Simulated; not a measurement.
**Ge: equation of state with LDA**

Ge:

```xyz
4
Lattice="0.0000 2.8857 5.1157 2.6305 0.0000 5.1157 2.6305 2.8857 0.0000" Properties=species:S:1:pos:R:3 pbc="T T T"
Ge    2.6305    4.1929    5.1157
Ge    2.6305    1.5786    5.1157
Ge    2.6305    2.8857    2.2318
Ge    2.6305    2.8857    7.9995
```

This isn't the form of Ge at room conditions, which is diamond.

| Item | Value |
| --- | --- |
| Program | unnamed code |
| Task | equation of state |
| Functional | LDA |
| Potentials or basis | built-in PAW |
| Cutoff | 420 eV |
| Density cutoff | 1680 eV |
| k mesh | 7 × 7 × 7 |
| Occupations | fermi-dirac, width 0.05 eV |
| Spin | no spin polarisation |

```json
{
 "Equilibrium volume": "18.01 Å³/atom (rough: see the caveat)",
 "Bulk modulus at fixed shape and positions": "80 GPa (rough)"
}
```

Energy against volume, from the lowest point:
| volume (Å³/atom) | energy (meV/atom) |
| --- | --- |
| 18.251 | 0.00 |
| 18.640 | 4.41 |
| 19.028 | 12.32 |
| 19.416 | 23.35 |
| 19.805 | 37.16 |
| 20.193 | 53.46 |
| 20.581 | 71.99 |

All runs of the series together: 69 s on 2 threads of Arm Neoverse N1 (shared host).

Caveat: the minimum lies near or beyond the end of the volumes run; the cell was scaled at fixed shape and fractional positions, which overstates the stiffness of a crystal with free parameters, most of all of layers and chains.
